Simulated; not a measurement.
Epitaxial strain in Hg$_{4}$Pt: moduli and critical thickness

Level of theory: DFT r2SCAN, scalar-relativistic, plane waves, PAW. Settings: 500 eV cutoff, 6×6×6 k-mesh, Gaussian smearing of 0.10 eV, no spin polarisation.

Starting point, cell and atoms relaxed:

```
CELL_PARAMETERS angstrom
6.28466 0.00000 0.00000
0.00000 6.28466 0.00000
0.00000 0.00000 6.28466
ATOMIC_POSITIONS crystal
Hg 0.25000 0.25000 0.25000
Hg 0.75000 0.25000 0.25000
Hg 0.25000 0.25000 0.75000
Hg 0.25000 0.75000 0.25000
Hg 0.75000 0.75000 0.75000
Hg 0.25000 0.75000 0.75000
Hg 0.75000 0.75000 0.25000
Hg 0.75000 0.25000 0.75000
Pt 0.00000 0.00000 0.00000
Pt 0.50000 0.50000 0.50000
```

The a-b plane is strained alike in both directions, as on a substrate, while c and the atoms relax within the symmetry that the strain leaves. Stress is positive in compression; energies are free energies at the smearing used, per atom. In a metal the modulus and the response of c depend on the k mesh and the smearing, and in simple metals such as Al they can be off by tens of per cent.

Spin–orbit coupling is left out, which can shift energies with elements as heavy as these.

```csv
strain (%),c (Å),σ in plane (GPa),ΔE (meV/atom)
-1.0,6.3624,0.82,1.22
+0.0,6.2847,-0.08,0.00
+1.0,6.2035,-0.86,1.36
```

Q: Get the biaxial modulus twice, from the stresses and from the energies of the innermost pair.

A: From stress: M = −Δσ/Δε = (0.82 − (-0.86)) / 0.020 = 84 GPa. Two in-plane directions each store σε/2, so the energy density is Mε²: M = (mean ΔE)/(V ε²) = 1.29 meV / (24.823 Å³ × 0.010²) × 0.16022 GPa Å³/meV = 83 GPa. The two agree.

Q: How does c respond, and up to what thickness can a film with 1 % or 2 % misfit stay coherent on a thick substrate?

A: c answers with ε_c = −1.26 ε. In an isotropic solid that ratio is 2ν/(1 − ν), so ν = r/(2 + r) = 0.39. A film of thickness h stores Mε²h per area, 8.4 mJ/m² per nm at 1 %. The Matthews–Blakeslee balance for pure edge misfit dislocations, h = b/(8πf(1 + ν)) × (ln(h/b) + 1), with b taken as the in-plane vector a = 6.28 Å, solved by iteration, gives 5.8 nm at f = 1 % and 1.9 nm at 2 %. This is an isotropic estimate in which the moduli cancel; the real Burgers vector, glide system, anisotropy and slow kinetics can shift it by a factor of a few, mostly upward.

Wall-clock times with 10 atoms in the input, where recorded: r2SCAN single point, 63 s; r2SCAN cell relaxation (2 runs), 8.7 to 8.8 min each. They ran on one thread of Arm Neoverse V1. Launch command: `dft run input.yaml --threads 1 --pin off --max-ram 2560MiB --backend cpu --events-out ev --progress --plain --runs-dir out`. This isn't a like-for-like benchmark. The hosts were shared, and the program was a development build.
